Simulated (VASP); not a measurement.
# MgSe (P1) in VASP: notebook

Runs on MgSe. Level: r2SCAN. Tasks: single point.

Program: VASP 6.6.1. These are calculated values, not measurements. Logs are shortened: lines on timing, memory, paths and dates and some standing lists are left out, and cuts for length are marked.

**1. The structure**

The typed cell holds 2 atoms: a = 3.854 Å, b = 3.854 Å, c = 3.854 Å, α = 60.00°, β = 60.00°, γ = 60.00°.

**2. Single point, r2SCAN**

Input file POSCAR:

```
MgSe
1.0
    0.0000000000      2.7255000000      2.7255000000
    2.7255000000      0.0000000000      2.7255000000
    2.7255000000      2.7255000000      0.0000000000
Mg Se
1 1
Direct
   -0.0005454615     -0.0043865268      0.0013871128
    0.5001678772      0.5013500459      0.4995730869
```

Input file INCAR.step1:

```
SYSTEM = MgSe
PREC = Accurate
ENCUT = 520
ISMEAR = 0
SIGMA = 0.01
LREAL = .FALSE.
LASPH = .TRUE.
NELM = 100
NBANDS = 11
GGA = PE
ALGO = Normal
EDIFF = 1E-4
LWAVE = .TRUE.
LCHARG = .FALSE.
```

Input file INCAR.step2:

```
SYSTEM = MgSe
PREC = Accurate
ENCUT = 520
EDIFF = 1E-7
ISMEAR = 0
SIGMA = 0.01
LREAL = .FALSE.
LASPH = .TRUE.
NELM = 100
ALGO = Normal
ISIF = 2
LWAVE = .FALSE.
LCHARG = .TRUE.
METAGGA = R2SCAN
LMIXTAU = .TRUE.
LELF = .TRUE.
LVHAR = .TRUE.
NBANDS = 11
ISTART = 1
```

Input file KPOINTS:

```
regular mesh
0
G
  4 4 4
  0 0 0
```

Potentials or basis: VASP PAW PBE potentials, release 64 (Mg, Se).

The run is started by

```bash
> cat potpaw_PBE.64/Mg/POTCAR potpaw_PBE.64/Se/POTCAR > POTCAR
> cp INCAR.step1 INCAR
> mpirun -np 1 vasp_std > vasp.out
> cp INCAR.step2 INCAR
> mpirun -np 1 vasp_std > vasp.out
```

OUTCAR:

```text
SYSTEM = MgSe
   PREC = Accurate
   ENCUT = 520
   EDIFF = 1E-7
   ISMEAR = 0
   LREAL = .FALSE.
   LASPH = .TRUE.
   NELM = 100
   ISIF = 2
   METAGGA = R2SCAN
   ISTART = 1

 ion  position               nearest neighbor table
   1  0.999  0.996  0.001-   2 2.71   2 2.71   2 2.72   2 2.73   2 2.74   2 2.74
   2  0.500  0.501  0.500-   1 2.71   1 2.71   1 2.72   1 2.73   1 2.74   1 2.74

  LATTYP: Found a face centered cubic cell.
 ALAT       =     5.4510000000

  Lattice vectors:

 A1 = (   0.0000000000,   2.7255000000,   2.7255000000)
 A2 = (   2.7255000000,   0.0000000000,   2.7255000000)
 A3 = (   2.7255000000,   2.7255000000,   0.0000000000)

Analysis of symmetry for initial positions (statically):
=====================================================================
 Subroutine PRICEL returns:
 Original cell was already a primitive cell.

 Routine SETGRP: Setting up the symmetry group for a
 face centered cubic supercell.

 Subroutine GETGRP returns: Found  1 space group operations
 (whereof  1 operations were pure point group operations)
 out of a pool of 48 trial point group operations.

The static configuration has the point symmetry C_1 .

Analysis of symmetry for dynamics (positions and initial velocities):
=====================================================================
 Subroutine PRICEL returns:
 Original cell was already a primitive cell.

 Routine SETGRP: Setting up the symmetry group for a
 face centered cubic supercell.

 Subroutine GETGRP returns: Found  1 space group operations
 (whereof  1 operations were pure point group operations)
 out of a pool of 48 trial point group operations.

The dynamic configuration has the point symmetry C_1 .

 Subroutine INISYM returns: Found  1 space group operations
 (whereof  1 operations are pure point group operations),
 and found     1 'primitive' translations

----------------------------------------------------------------------------------------

                                     Primitive cell

  volume of cell :      40.4919

  direct lattice vectors                    reciprocal lattice vectors
     0.000000000  2.725500000  2.725500000    -0.183452578  0.183452578  0.183452578
     2.725500000  0.000000000  2.725500000     0.183452578 -0.183452578  0.183452578
     2.725500000  2.725500000  0.000000000     0.183452578  0.183452578 -0.183452578

  length of vectors
     3.854439064  3.854439064  3.854439064     0.317749185  0.317749185  0.317749185

  position of ions in fractional coordinates (direct lattice)
     0.999454538  0.995613473  0.001387113
     0.500167877  0.501350046  0.499573087

  ion indices of the primitive-cell ions
   primitive index   ion index
                 1           1
                 2           2

----------------------------------------------------------------------------------------

 KPOINTS: regular mesh

Automatic generation of k-mesh.
 Grid dimensions read from file:
 generate k-points for:    4    4    4

 Generating k-lattice:

  Cartesian coordinates                     Fractional coordinates (reciprocal lattice)
    -0.045863144  0.045863144  0.045863144     0.250000000  0.000000000  0.000000000
     0.045863144 -0.045863144  0.045863144     0.000000000  0.250000000  0.000000000
     0.045863144  0.045863144 -0.045863144     0.000000000  0.000000000  0.250000000

  Length of vectors
     0.079437296  0.079437296  0.079437296

  Shift w.r.t. Gamma in fractional coordinates (k-lattice)
     0.000000000  0.000000000  0.000000000

 Subroutine IBZKPT returns following result:
 ===========================================

 Found     36 irreducible k-points:

 Following reciprocal coordinates:
            Coordinates               Weight
  0.000000  0.000000  0.000000      1.000000
  0.250000  0.000000  0.000000      2.000000
  0.000000  0.250000  0.000000      2.000000
  0.000000  0.000000  0.250000      2.000000
  0.250000  0.250000  0.250000      2.000000
  0.500000  0.000000  0.000000      1.000000
[... 16 lines left out ...]
  0.250000  0.500000  0.500000      2.000000
  0.500000  0.000000  0.250000      2.000000
 [... further k-points ...]
   k-points           NKPTS =     36   k-points in BZ     NKDIM =     36   number of bands    NBANDS=     11
   number of dos      NEDOS =    301   number of ions     NIONS =      2
   total plane-waves  NPLWV =  27000
   dimension x,y,z NGX =    30 NGY =   30 NGZ =   30
   dimension x,y,z NGXF=    60 NGYF=   60 NGZF=   60
   ions per type =               1   1
   NGX,Y,Z   is equivalent  to a cutoff of  12.94, 12.94, 12.94 a.u.
   NGXF,Y,Z  is equivalent  to a cutoff of  25.88, 25.88, 25.88 a.u.
 SYSTEM =  MgSe
   PREC   = accura    normal or accurate (medium, high low for compatibility)
   ISTART =      1    job   : 0-new  1-cont  2-samecut
   ICHARG =      0    charge: 1-file 2-atom 10-const
   ISPIN  =      1    spin polarized calculation?
   LNONCOLLINEAR =      F non collinear calculations
   LSORBIT =      F    spin-orbit coupling
   LASPH  =      T    aspherical Exc in radial PAW
   ENCUT  =  520.0 eV  38.22 Ry    6.18 a.u.   7.17  7.17  7.17*2*pi/ulx,y,z
   NELM   =    100;   NELMIN=  2; NELMDL=  0     # of ELM steps
   EDIFF  = 0.1E-06   stopping-criterion for ELM
   LREAL  =      F    real-space projection
   EDIFFG = 0.1E-05   stopping-criterion for IOM
   NSW    =      0    number of steps for IOM
   IBRION =     -1    ionic relax: 0-MD 1-quasi-New 2-CG
   NFREE  =      0    steps in history (QN), initial steepest desc. (CG)
   ISIF   =      2    stress and relaxation
   ISYM   =      2    0-nonsym 1-usesym 2-fastsym
   POTIM  = 0.5000    time-step for ionic-motion
   TEBEG  =    0.0;   TEEND  =   0.0 temperature during run
   PSTRESS=    0.0 pullay stress
   NELECT =       8.0000    total number of electrons
   NUPDOWN=      -1.0000    fix difference up-down
   EMIN   =  10.00;   EMAX   =-10.00  energy-range for DOS
   EFERMI =   0.00;   METHOD = LEGACY
   ISMEAR =     0;   SIGMA  =   0.01  broadening in eV -4-tet -1-fermi 0-gaus
   EFERMI_NEDOS =   21; number of points for ismear=-14 and -15
   IALGO  =     38    algorithm
   IMIX   =      4    mixing-type and parameters
     AMIX     =   0.40;   BMIX     =  1.00
     AMIX_MAG =   1.60;   BMIX_MAG =  1.00
  volume/ion in A,a.u.               =      20.25       136.63
  Fermi-wavevector in a.u.,A,eV,Ry     =   0.953488  1.801831 12.369596  0.909140
  Thomas-Fermi vector in A             =   2.082148
   LORBIT       =      0    0 simple, 1 ext, 2 COOP (PROOUT), +10 PAW based schemes
   METAGGA = R2SCAN    functional components
   LHFCALC =     F    Hartree Fock is set to
   AEXX    =    0.0000 exact exchange contribution
   IVDW    =     0    specifies the selected vdW correction
   LEPSILON=     F    determine dielectric tensor
   LRPA    =     F    only Hartree local field effects (RPA)
 non-spin polarized calculation
 Gauss-broadening in eV      SIGMA  =   0.01
  energy-cutoff  :      520.00
  volume of cell :       40.49
 maximum number of plane-waves:      1106
 NGX is ok and might be reduce to    30
   NGX = 15   NGY = 15   NGZ = 15

 number of electron       8.0000001 magnetization

 Free energy of the ion-electron system (eV)
  ---------------------------------------------------
  ext. energy  EPLUGINS =         0.00000000
  ---------------------------------------------------
  free energy    TOTEN  =       -21.32247876 eV

  energy without entropy =      -21.32247876  energy(sigma->0) =      -21.32247876

 E-fermi :   3.0400     XC(G=0):  -9.8453

 val. band max:        2.9959986449   @ k =   0.0000   0.0000   0.0000
 cond. band min:       5.4331323205   @ k =   0.5000   0.0000   0.5000
 fundamental gap:      2.4371336756
 Fermi energy:         3.0400052632

 k-point     1 :       0.0000    0.0000    0.0000
  band No.  band energies     occupation
      1     -10.3878      2.00000
      2       2.9952      2.00000
      3       2.9958      2.00000
      4       2.9960      2.00000
      5       6.4809      0.00000
      6      11.0044      0.00000
      7      11.0046      0.00000
      8      11.0051      0.00000
      9      13.5501      0.00000
     10      13.5508      0.00000
     11      14.9517      0.00000

 k-point     2 :       0.2500    0.0000    0.0000
  band No.  band energies     occupation
      1      -9.8800      2.00000
      2       0.0159      2.00000
      3       2.6623      2.00000
      4       2.6625      2.00000
      5       7.8660      0.00000
      6      10.6829      0.00000
      7      10.6831      0.00000
      8      11.5595      0.00000
      9      13.2755      0.00000
     10      13.2768      0.00000
     11      13.9989      0.00000

 k-point     3 :       0.0000    0.2500    0.0000
  band No.  band energies     occupation
      1      -9.8800      2.00000
      2       0.0163      2.00000
      3       2.6618      2.00000
      4       2.6624      2.00000
      5       7.8664      0.00000
      6      10.6823      0.00000
      7      10.6828      0.00000
      8      11.5594      0.00000
      9      13.2760      0.00000
     10      13.2764      0.00000
     11      13.9998      0.00000
[... 267 lines left out ...]
 k-point    23 :       0.2500    0.5000    0.5000
  band No.  band energies     occupation
      1      -9.0707      2.00000
      2      -1.2031      2.00000
      3       0.6736      2.00000
      4       1.6963      2.00000
      5       7.1555      0.00000
      6       9.9301      0.00000
      7      11.9042      0.00000
      8      11.9262      0.00000
      9      15.6363      0.00000
     10      17.8690      0.00000
     11      18.0044      0.00000

 k-point    24 :       0.5000    0.0000    0.2500
  band No.  band energies     occupation
      1      -9.0707      2.00000
      2      -1.2033      2.00000
      3       0.6736      2.00000
      4       1.6965      2.00000
      5       7.1554      0.00000
      6       9.9298      0.00000
      7      11.9038      0.00000
      8      11.9271      0.00000
      9      15.6363      0.00000
     10      17.8679      0.00000
     11      18.0058      0.00000

 [... further k-points ...]

------------------------ aborting loop because EDIFF is reached ----------------------------------------

  FORCE on cell =-STRESS in cart. coord.  units (eV):
  Direction    XX          YY          ZZ          XY          YZ          ZX
  --------------------------------------------------------------------------------------
  -------------------------------------------------------------------------------------
  Total        0.2247140      0.2219272      0.2298537      0.0000647      0.0001095     -0.0004072
  in kB        8.8914414      8.7811749      9.0948079      0.0025596      0.0043327     -0.0161102
  external PRESSURE =       8.9224747 kB  Pullay stress =       0.0000000 kB

 VOLUME and BASIS-vectors are now :
 -----------------------------------------------------------------------------
  energy-cutoff  :      520.00
  volume of cell :       40.49
      direct lattice vectors                 reciprocal lattice vectors
     0.000000000  2.725500000  2.725500000    -0.183452578  0.183452578  0.183452578
     2.725500000  0.000000000  2.725500000     0.183452578 -0.183452578  0.183452578
     2.725500000  2.725500000  0.000000000     0.183452578  0.183452578 -0.183452578

 POSITION                                       TOTAL-FORCE (eV/Angst)
 -----------------------------------------------------------------------------------
      2.71733      2.72779      5.43756         0.024839     -0.006955      0.041006
      2.72802      2.72479      2.72964        -0.024839      0.006955     -0.041006
 -----------------------------------------------------------------------------------
    total drift:                               -0.001548      0.000473     -0.002128

  FREE ENERGIE OF THE ION-ELECTRON SYSTEM (eV)
  ---------------------------------------------------
  free  energy   TOTEN  =       -21.3224787626 eV

  energy  without entropy=      -21.3224787626  energy(sigma->0) =      -21.32247876
```

Run time: 86 s. Hardware: 1 thread of Intel Xeon Platinum 8488C (Sapphire Rapids), shared host; peak memory 0.17 GiB.

Results:

- Free energy: -21.3225 eV
- Pressure: 0.9 GPa
- Largest force: 0.048 eV/Å
- Band gap on the k mesh: 2.44 eV, indirect (least direct gap 3.48 eV)

Forces in eV/Å, atoms in the order of the input:
```
Mg   0.025 -0.007  0.041
Se  -0.025  0.007 -0.041
```

Caveat: the k mesh is coarse (spacing up to 0.50 Å⁻¹), so the values aren't converged; the PAW data sets were made with another functional, which shifts forces and pressure a little. r2SCAN opens gaps a little over a GGA but as a rule still falls short of measured ones.

**3. Single point, r2SCAN**

Input file POSCAR:

```
MgSe
1.0
    0.0000000000      2.7255000000      2.7255000000
    2.7255000000      0.0000000000      2.7255000000
    2.7255000000      2.7255000000      0.0000000000
Mg Se
1 1
Direct
   -0.0003640165     -0.0029273624      0.0009256947
    0.5001120338      0.5009009576      0.4997150979
```

Input file INCAR.step1:

```
SYSTEM = MgSe
  PREC = Accurate
  ENCUT = 520
  ISMEAR = 0
  SIGMA = 0.01
  LREAL = .FALSE.
  LASPH = .TRUE.
  NELM = 100
  NBANDS = 11
  GGA = PE
  ALGO = Normal
  EDIFF = 1E-4
  LWAVE = .TRUE.
  LCHARG = .FALSE.
```

Input file INCAR.step2:

```
SYSTEM = MgSe
  PREC = Accurate
  ENCUT = 520
  EDIFF = 1E-7
  ISMEAR = 0
  SIGMA = 0.01
  LREAL = .FALSE.
  LASPH = .TRUE.
  NELM = 100
  ALGO = Normal
  ISIF = 2
  LWAVE = .FALSE.
  LCHARG = .TRUE.
  METAGGA = R2SCAN
  LMIXTAU = .TRUE.
  LELF = .TRUE.
  LVHAR = .TRUE.
  NBANDS = 11
  ISTART = 1
```

KPOINTS is that of step 2.

Potentials or basis: VASP PAW PBE potentials, release 64 (Mg, Se).

The run is started by

```bash
> cat potpaw_PBE.64/Mg/POTCAR potpaw_PBE.64/Se/POTCAR > POTCAR
> cp INCAR.step1 INCAR
> mpirun -np 1 vasp_std > vasp.out
> cp INCAR.step2 INCAR
> mpirun -np 1 vasp_std > vasp.out
```

It took 88 s on 1 thread of Intel Xeon Platinum 8488C (Sapphire Rapids), shared host; peak memory 0.17 GiB.

Results (log left out):

* Free energy: -21.3228 eV
* Pressure: 0.9 GPa
* Largest force: 0.032 eV/Å
* Band gap on the k mesh: 2.44 eV, indirect (least direct gap 3.48 eV)

Forces on the atoms (eV/Å):
```
Mg   0.017 -0.005  0.027
Se  -0.017  0.005 -0.027
```

Levels at points of the mesh, in eV from the valence-band top:
```
           k point  band 1  band 2  band 3  band 4  band 5  band 6  band 7  band 8  band 9
(0.00, 0.00, 0.00)  -13.38    0.00    0.00    0.00    3.48    8.01    8.01    8.01   10.55
(0.50, 0.00, 0.00)  -12.22   -4.99   -0.61   -0.61    4.51    6.69    6.69    9.64   12.51
(0.00, 0.50, 0.00)  -12.22   -4.99   -0.61   -0.61    4.51    6.69    6.69    9.64   12.51
(0.00, 0.00, 0.50)  -12.22   -4.99   -0.61   -0.61    4.51    6.69    6.69    9.64   12.51
(0.50, 0.50, 0.50)  -12.22   -4.99   -0.61   -0.61    4.51    6.69    6.69    9.64   12.51
(0.50, 0.50, 0.00)  -11.88   -4.33   -1.83   -1.83    2.44    4.51   12.85   13.27   13.28
(0.00, 0.50, 0.50)  -11.88   -4.33   -1.83   -1.83    2.44    4.51   12.85   13.26   13.28
(0.50, 0.00, 0.50)  -11.88   -4.33   -1.83   -1.83    2.44    4.51   12.85   13.26   13.28
```

Caveat: the k mesh is coarse (spacing up to 0.50 Å⁻¹), so the values aren't converged; the PAW data sets were made with another functional, which shifts forces and pressure a little. A k mesh can miss the band edges.
